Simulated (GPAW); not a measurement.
# Cu2O (Cuprite) (Pn-3m) in GPAW: notebook

One crystal, Cu2O (Cuprite), is run at these levels: LDA+U; tasks: dielectric tensor, optical spectrum, energy-loss spectrum, eps q.

Program: GPAW 26.7.0. These are calculated values, not measurements. Logs are shortened: lines on timing, memory, paths and dates and some standing lists are left out, and cuts for length are marked. The log counts tension as positive stress, the text compression.

## 1. The structure

Symmetry: Pn-3m, No. 224, cubic system. Conventional cell: a = 4.260 Å, b = 4.260 Å, c = 4.260 Å, α = 90.00°, β = 90.00°, γ = 90.00°. Around Cu (site symmetry -3m) lie 2 O at 1.84 Å. Around O (site symmetry -43m) lie 4 Cu at 1.84 Å.

## 2. Dielectric tensor, LDA+U

The input, run.py:

```python
import numpy as np
from ase import Atoms
from ase.dft.bandgap import bandgap
from ase.io import write
from gpaw import GPAW, PW
from gpaw.response.df import DielectricFunction

atoms = Atoms(['Cu', 'Cu', 'Cu', 'Cu', 'O', 'O'],
              cell=[[4.26, 0.0, 0.0],
                    [0.0, 4.26, 0.0],
                    [0.0, 0.0, 4.26]],
              scaled_positions=[[0.75, 0.25, 0.75],
                                [0.75, 0.75, 0.25],
                                [0.25, 0.75, 0.75],
                                [0.25, 0.25, 0.25],
                                [0.5, 0.5, 0.5],
                                [0.0, 0.0, 0.0]],
              pbc=True)

calc = GPAW(mode=PW(600),
            xc='LDA',
            kpts={'size': (5, 5, 5), 'gamma': True},
            occupations={'name': 'fermi-dirac', 'width': 0.05},
            setups={'Cu': ':d,5.3'},
            nbands=51,
            convergence={'density': 1e-06},
            maxiter=60,
            txt='gpaw.txt')
atoms.calc = calc
energy = atoms.get_potential_energy()
calc.write('gs.gpw')
write('result.traj', atoms)
print(f'Energy: {energy:.6f} eV')
print('Fermi level:', round(calc.get_fermi_level(), 4), 'eV')
print(f'Gap: {bandgap(calc)[0]:.4f} eV, direct: {bandgap(calc, direct=True)[0]:.4f} eV')

for size in [(8, 8, 8), (11, 11, 11)]:
    name = 'x'.join(str(n) for n in size)
    dense = calc.fixed_density(kpts={'size': size, 'gamma': True},
                               nbands=154, convergence={'bands': 148},
                               update_fermi_level=True, txt=f'dense-{name}.txt')
    dense.write(f'{name}.gpw', mode='all')
    df = DielectricFunction(f'{name}.gpw', frequencies=np.array([0.0]), hilbert=False, eta=0.001,
                            ecut=30, nbands=148, intraband=False, txt=f'df-{name}.txt')
    for xc in ['RPA', 'Bootstrap', 'LR0.1']:
        for direction in ['x', 'y', 'z', [0, 1, 1], [1, 0, 1], [1, 1, 0]]:
            e0, e = df.get_macroscopic_dielectric_constant(xc=xc, direction=direction)
            print(f'{name} {xc} {direction}: {e0:.4f} without, {e:.4f} with local fields')
```

Potentials or basis: the program's PAW data sets (release 1.2.1) made for this functional, pw.

Started as:

```bash
OMP_NUM_THREADS=1 python run.py
```

gpaw.txt:

```text
__  _  _
 | _ |_)|_||  |
 |__||  | ||/\| - 26.7.0

Input parameters:
  mode=PW(ecut=600.0),
  convergence={'density': 1e-06},
  kpts=MonkhorstPack(size=(5, 5, 5), gamma=True),
  maxiter=60,
  nbands=51,
  occupations=Occupations(name='fermi-dirac', width=0.05),
  setups={'Cu': ':d,5.3'},
  xc=XC(name='LDA')

Diagonalizing LCAO Hamiltonian
Converting LCAO to pw mode
    .---------.
   /|         |
  / | Cu      |
 *  |         |
 |  |  O CuCu |
 |  .---------.
 | /Cu       /
 |/         /
 O---------*

Atoms  # Å, Bohr magnetons
|   | symbol |        x |        y |        z |    initial magnetic moments |
|---|--------|----------|----------|----------|-----------------------------|
| 0 |     Cu | 3.195000 | 1.065000 | 3.195000 | ( 0.0000,  0.0000,  0.0000) |
| 1 |     Cu | 3.195000 | 3.195000 | 1.065000 | ( 0.0000,  0.0000,  0.0000) |
| 2 |     Cu | 1.065000 | 3.195000 | 3.195000 | ( 0.0000,  0.0000,  0.0000) |
| 3 |     Cu | 1.065000 | 1.065000 | 1.065000 | ( 0.0000,  0.0000,  0.0000) |
| 4 |      O | 2.130000 | 2.130000 | 2.130000 | ( 0.0000,  0.0000,  0.0000) |
| 5 |      O | 0.000000 | 0.000000 | 0.000000 | ( 0.0000,  0.0000,  0.0000) |

Unit cell  # Å
| periodic |        x |        y |        z |  lengths |    angles |
|----------|----------|----------|----------|----------|-----------|
|      yes | 4.260000 | 0.000000 | 0.000000 | 4.260000 | 90.000000 |
|      yes | 0.000000 | 4.260000 | 0.000000 | 4.260000 | 90.000000 |
|      yes | 0.000000 | 0.000000 | 4.260000 | 4.260000 | 90.000000 |

Number of symmetries: 24
Symmetry operations  # r_c * U_cc + t_c -> r_c
|    | kind |            matrix            |
|----|------|------------------------------|
|  0 |  E   |  1, 0, 0,  0, 1, 0,  0, 0, 1 |
|  1 |  σ   |  1, 0, 0,  0, 0, 1,  0, 1, 0 |
|  2 |  σ   |  1, 0, 0,  0, 0,-1,  0,-1, 0 |
|  3 |  C2  |  1, 0, 0,  0,-1, 0,  0, 0,-1 |
|  4 |  σ   |  0, 1, 0,  1, 0, 0,  0, 0, 1 |
|  5 |  C3  |  0, 1, 0,  0, 0, 1,  1, 0, 0 |
|  6 |  C3  |  0, 1, 0,  0, 0,-1, -1, 0, 0 |
|  7 |  S4  |  0, 1, 0, -1, 0, 0,  0, 0,-1 |
|  8 |  C3  |  0, 0, 1,  1, 0, 0,  0, 1, 0 |
|  9 |  σ   |  0, 0, 1,  0, 1, 0,  1, 0, 0 |
| 10 |  S4  |  0, 0, 1,  0,-1, 0, -1, 0, 0 |
| 11 |  C3  |  0, 0, 1, -1, 0, 0,  0,-1, 0 |
| 12 |  C3  |  0, 0,-1,  1, 0, 0,  0,-1, 0 |
| 13 |  σ   |  0, 0,-1,  0, 1, 0, -1, 0, 0 |
| 14 |  S4  |  0, 0,-1,  0,-1, 0,  1, 0, 0 |
| 15 |  C3  |  0, 0,-1, -1, 0, 0,  0, 1, 0 |
| 16 |  S4  |  0,-1, 0,  1, 0, 0,  0, 0,-1 |
| 17 |  C3  |  0,-1, 0,  0, 0, 1, -1, 0, 0 |
| 18 |  C3  |  0,-1, 0,  0, 0,-1,  1, 0, 0 |
| 19 |  σ   |  0,-1, 0, -1, 0, 0,  0, 0, 1 |
| 20 |  C2  | -1, 0, 0,  0, 1, 0,  0, 0,-1 |
| 21 |  S4  | -1, 0, 0,  0, 0, 1,  0,-1, 0 |
| 22 |  S4  | -1, 0, 0,  0, 0,-1,  0, 1, 0 |
| 23 |  C2  | -1, 0, 0,  0,-1, 0,  0, 0, 1 |

BZ-sampling:
  Number of BZ points: 125
  Number of IBZ points: 10

  Monkhorst-Pack size: [5, 5, 5]
  Monkhorst-Pack shift: [0, 0, 0]

K-points  # in reciprocal-cell coordinates
|   |                                coordinates |     weight |
|---|--------------------------------------------|------------|
| 0 | (  0.00000000,   0.00000000,   0.00000000) | 0.00800000 |
| 1 | (  0.20000000,   0.00000000,   0.00000000) | 0.04800000 |
| 2 | (  0.20000000,   0.20000000,   0.00000000) | 0.09600000 |
| 3 | (  0.20000000,   0.20000000,   0.20000000) | 0.06400000 |
| 4 | (  0.40000000,   0.00000000,   0.00000000) | 0.04800000 |
| 5 | (  0.40000000,   0.20000000,   0.00000000) | 0.19200000 |
| 6 | (  0.40000000,   0.20000000,   0.20000000) | 0.19200000 |
| 7 | (  0.40000000,   0.40000000,   0.00000000) | 0.09600000 |
| 8 | (  0.40000000,   0.40000000,   0.20000000) | 0.19200000 |
| 9 | (  0.40000000,   0.40000000,   0.40000000) | 0.06400000 |

Plane wave coefficients: 2596
Cutoff: 600.0 eV

Spin-components: 1 (collinear spins)
Bands:           51
Projectors:      34
Spin-degeneracy: 2
Datatype:        complex128

Density:
  Valence electrons: 56.0
  Components: 1
  Grid points: [25 25 25]
  Charge: 0.0  # |e|

Potential:
  Grid points: [25 25 25]

species:
  Cu:
    name:    Copper
    Z:       29.0
    valence: 11
    core:    18
    charge:  0.0  # [|e|]
    Hubbard: {U: 5.3,  # eV
              l: 2,
              scale: True}
    compensation charges:
      type: gauss
      rc: 0.33  # [Å]
      lmax: 2
    cutoffs:
      filter: 2.06  # [Å]
      core: 2.43  # [Å]
    projectors
    | kind |    occ | energy [eV] | rcut [Å] |
    |------|--------|-------------|----------|
    |   4s |  1.000 |      -4.857 |    1.164 |
    |   4p |  0.000 |      -0.783 |    1.164 |
    |   3d | 10.000 |      -5.324 |    1.058 |
    |    s |        |      22.354 |    1.164 |
    |    p |        |      26.429 |    1.164 |
    |    d |        |      21.887 |    1.058 |

    Using partial waves for Cu as LCAO basis

  O:
    name:    Oxygen
    Z:       8.0
    valence: 6
    core:    2
    charge:  0.0  # [|e|]
    compensation charges:
      type: gauss
      rc: 0.21  # [Å]
      lmax: 2
    cutoffs:
      filter: 1.17  # [Å]
      core: 0.83  # [Å]
    projectors
    | kind |    occ | energy [eV] | rcut [Å] |
    |------|--------|-------------|----------|
    |   2s |  2.000 |     -23.752 |    0.688 |
    |   2p |  4.000 |      -9.195 |    0.598 |
    |    s |        |       3.459 |    0.688 |
    |    p |        |      18.016 |    0.598 |
    |    d |        |       0.000 |    0.619 |

    Using partial waves for O as LCAO basis

Reference energy: -183860.204327  # eV

eigensolver:
  PPCG
  Converge bands: occupied
  niter=2

density mixing:
  MSR1-Mixer
  Pratt-step length: 0.05
  Maximum mixing coefficient: 0.75
  Old densities: 10
  SVD Regularization: 0.005
  Good broyden scale: 1.0
  Trust region scale: 1.0
  Backstep threshold: 4.0
  History deletion threshold: 6.0
  Fourier metric: weight=20.0, sigma=0.015

occupation numbers:
  Fermi-Dirac:
    width: 0.0500  # eV

poisson solver:
  ecut: 4800.0  # eV

xc functional:
  name: None

convergence criteria:
- Maximum integral of absolute [dens]ity change: 1e-06 electrons / valence electron
- Maximum [total energy] change in last 3 cyles: 0.0005 eV / valence electron
- Maximum integral of absolute [eigenst]ate change: 4e-08 eV^2 / valence electron
maximum number of iterations: 60

SCF iterations
|iter     | |      energy | eigst |  dens |
|---------|-|-------------|-------|-------|
|iter:   1| |  -33.563309 | +0.15 |       |
|iter:   2| |  -32.791177 | -1.69 | -1.23 |
|iter:   3| |  -31.162367 | -1.37 | -1.29 |
|iter:   4| |  -31.154829 | -3.03 | -1.82 |
|iter:   5| |  -31.163699c| -3.47 | -2.04 |
|iter:   6| |  -31.163264c| -3.84 | -2.47 |
|iter:   7| |  -31.163308c| -5.21 | -3.03 |
|iter:   8| |  -31.163394c| -5.25 | -3.30 |
|iter:   9| |  -31.163389c| -6.36 | -4.13 |
|iter:  10| |  -31.163389c| -8.07c| -4.62 |
|iter:  11| |  -31.163389c| -8.53c| -5.02 |
|iter:  12| |  -31.163389c| -9.66c| -5.87 |
|iter:  13| |  -31.163389c| -9.91c| -6.23c|

Converged in 13 steps
Energy contributions relative to reference atoms: (reference = -183860.204327)

Energy contributions:
  Kinetic:          66.039340
  Coulomb:         -64.744854
  Zero:              0.068101
  External:          0.000000
  Xc:              -32.525970
  Entropy:          -0.000011
  Spinorbit:         0.000000
  ----------------------------
  Free energy:     -31.163395
  Extrapolated:    -31.163389

dipole moment: (-11.926964, -11.926964, -11.926964)  # |e|*Ang

Fermi level: 4.608
Eigenvalues  # (at kpt = [0.000, 0.000, 0.000])
| band index |      eig [eV] | occ [0-2] |
|------------|---------------|-----------|
|          0 |       -15.024 |     2.000 |
|        ... |               |           |
|         20 |         1.525 |     2.000 |
|         21 |         1.525 |     2.000 |
|         22 |         1.785 |     2.000 |
|         23 |         1.785 |     2.000 |
|         24 |         1.785 |     2.000 |
|         25 |         4.153 |     2.000 |
[... 8 lines left out ...]
|         34 |        14.261 |     0.000 |
|         35 |        14.261 |     0.000 |
|        ... |               |           |
|         50 |        27.770 |     0.000 |

Gap: 0.816 eV
Transition (v -> c):
  (s=0, k=0, n=27, [0.00, 0.00, 0.00]) -> (s=0, k=0, n=28, [0.00, 0.00, 0.00])
No difference between direct/indirect transitions
# Writing to gs.gpw (mode='')
```

It took 40 min on 1 thread of Arm Neoverse V1, shared host; peak memory 1 GiB.

What came out:

- Free energy: -31.1634 eV
- Band gap on the k mesh: 0.82 eV, direct
- Electronic dielectric tensor (diagonal): 6.48

Electronic dielectric tensor:
```
6.48 0.00 0.00
0.00 6.48 0.00
0.00 0.00 6.48
```

Caveat: the long-wavelength limit can be off by several per cent where d states take part; response on these states lacks terms of the Hamiltonian; an odd mesh through Γ misses points on the zone boundary, where band edges often lie.

[end of part 1 of 3]
